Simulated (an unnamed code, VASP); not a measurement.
**Fe in VASP and in the unnamed code**

```
CELL_PARAMETERS angstrom
2.41537 0.00000 0.00000
1.20126 2.35867 0.00000
0.00726 -0.00016 4.27309
ATOMIC_POSITIONS crystal
Fe 0.13700 0.22948 0.25000
Fe 0.86300 0.77052 0.75000
```

This isn't the form of Fe at room conditions, which is bcc.

Alike in both runs: task single point; functional PBE; k mesh 12 × 11 × 6; occupations fermi-dirac, width 0.05 eV; collinear spin, ferromagnetic start.

```csv
,VASP,unnamed code
version,VASP 6.6.1,unnamed code
potentials or method,"VASP PAW PBE potentials, release 64 (Fe)",unnamed-code PAW
plane-wave cutoff (eV),520,420
valence electrons in the cell,16,32
```

|  | VASP | unnamed code | unnamed code less VASP |
| --- | --- | --- | --- |
| gap on the k mesh at the Fermi level (eV) | none | none | - |
| pressure (GPa) | -3.3 | -3.3 | -0.01 |
| largest component of the traceless stress (GPa) | 0.74 | 0.86 | +0.111 |
| rms of the force components (eV/Å) | 0.039 | 0.039 | +0.0009 |
| net moment per atom (μB) | 2.52 | 2.51 | -0.013 |
| size of the moment on the site where the two differ most (μB) | 2.52 | 2.53 | +0.012 |

Site moments also hang on the region over which each program counts them. Atom by atom the forces differ by 0.001 eV/Å (rms over components). A gap of «none» marks a metal or a gap that the smearing closes. The two sets of potentials don't hold the same shells in valence.

Cost of the runs:

- unnamed code: 54 s of wall time on 1 thread of an Arm Neoverse N1, started by `dft run input.yaml --threads 1 --pin off --max-ram 2560MiB --backend cpu --events-out ev --progress --plain --runs-dir out`.

Each time is that of a single run on a host shared with other jobs, which can slow it. A run may also have computed things that aren't shown. The unnamed code was a development build.
